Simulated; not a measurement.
## GeSe2: from stress constants e to strain constants d (computed with an electronic-structure code)

Space group I-42d (No. 122), 6 atoms in the cell of the first input below: a = 6.458 Å, b = 6.458 Å, c = 6.458 Å, α = 123.93°, β = 123.93°, γ = 83.31°.

The structure is a measured one, not always of the ambient phase, relaxed without spin–orbit coupling to zero pressure (pressure 0.0 GPa with this functional, without spin–orbit coupling). Functional: PBE.

Input:

```yaml
crystal:
  lattice:
    - [-3.0349757687, 3.0349757687, 4.8247198231]
    - [3.0349757687, -3.0349757687, 4.8247198231]
    - [3.0349757687, 3.0349757687, -4.8247198231]
  atoms:
    - { symbol: Ge, position: [0.5, 0.5, 0.0] }
    - { symbol: Ge, position: [0.25, 0.75, 0.5] }
    - { symbol: Se, position: [0.3750525753, 0.858578033, -0.0164116293] }
    - { symbol: Se, position: [0.141421967, 0.1250103377, 0.5164745423] }
    - { symbol: Se, position: [0.8749896623, 0.3914642046, 1.0164116293] }
    - { symbol: Se, position: [0.6085357954, 0.6249474247, 0.4835254577] }
basis:
  ecutwfc: 420
  ecutrho_ratio: 4
kpoints:
  mp_grid: { grid: [8, 8, 8] }
hamiltonian:
  xc: pbe
scf:
  occupations: { method: fixed }
output:
  forces: true
  stress: true
  eigenvalues: true
  polarization: {}
elastic:
  mode: relaxed_ion
  stencil: two_point
```

```bash
dft run input.yaml --threads 8 --pin off --max-ram 15360MiB --backend cpu --events-out ev --progress --plain --runs-dir out
```

Time: 12 min on 8 threads of Intel(R) Xeon(R) Platinum 8488C (Sapphire Rapids), with other jobs on the host, peak memory 2.5 GiB.

Elastic constants with relaxed ions (GPa, engineering shears):

```tsv
	xx	yy	zz	yz	xz	xy
xx	28.4	-0.6	14.8	0.0	0.0	0.0
yy	-0.6	28.4	14.8	0.0	0.0	0.0
zz	14.8	14.8	29.8	0.0	0.0	0.0
yz	0.0	0.0	0.0	15.8	0.0	0.0
xz	0.0	0.0	0.0	0.0	15.8	0.0
xy	0.0	0.0	0.0	0.0	0.0	8.2
```

Proper piezoelectric stress tensor e (C/m²):

|  | xx | yy | zz | yz | xz | xy |
| --- | --- | --- | --- | --- | --- | --- |
| x | 0.000 | 0.000 | 0.000 | 0.142 | 0.000 | 0.000 |
| y | 0.000 | 0.000 | 0.000 | 0.000 | 0.142 | 0.000 |
| z | 0.000 | 0.000 | 0.000 | 0.000 | 0.000 | -0.031 |

Signs follow the polarity of the cell as typed: the inverted crystal has all signs reversed.

**Question.** Which piezoelectric strain constant d is largest in size (symmetry may tie others with it)?

**Answer.** d = e C⁻¹ gives d(x; yz) = 9.0 pC/N, tied by symmetry with others.

```tsv
	xx	yy	zz	yz	xz	xy
x	0.0	0.0	0.0	9.0	0.0	0.0
y	0.0	0.0	0.0	0.0	9.0	0.0
z	0.0	0.0	0.0	0.0	0.0	-3.8
```

The largest strain constant, 9.0 pC/N, belongs to shear in the planes containing the tetragonal axis; the in-plane shear gives -3.8 pC/N. Each shear is elastically decoupled, so each d is simply e divided by its own stiffness. The ordering therefore comes from the stress constants, 0.142 against -0.031 C/m², while the softer in-plane shear, 8.2 against 15.8 GPa, narrows the gap. The opposite signs are physical, since inversion reverses both together.

The low stiffness fits a framework of corner-sharing GeSe4 tetrahedra, whose strong covalent Ge–Se bonds are spared when the units rotate about flexible Se bridges. The elastic matrix supports this picture: inverted, it makes the crystal auxetic in the basal plane, so that a pull along x also widens it along y, as is typical of cristobalite-like networks. The weak in-plane stress constant probably reflects partial cancellation between electronic and ionic displacement terms, but the total tensor alone cannot separate them.
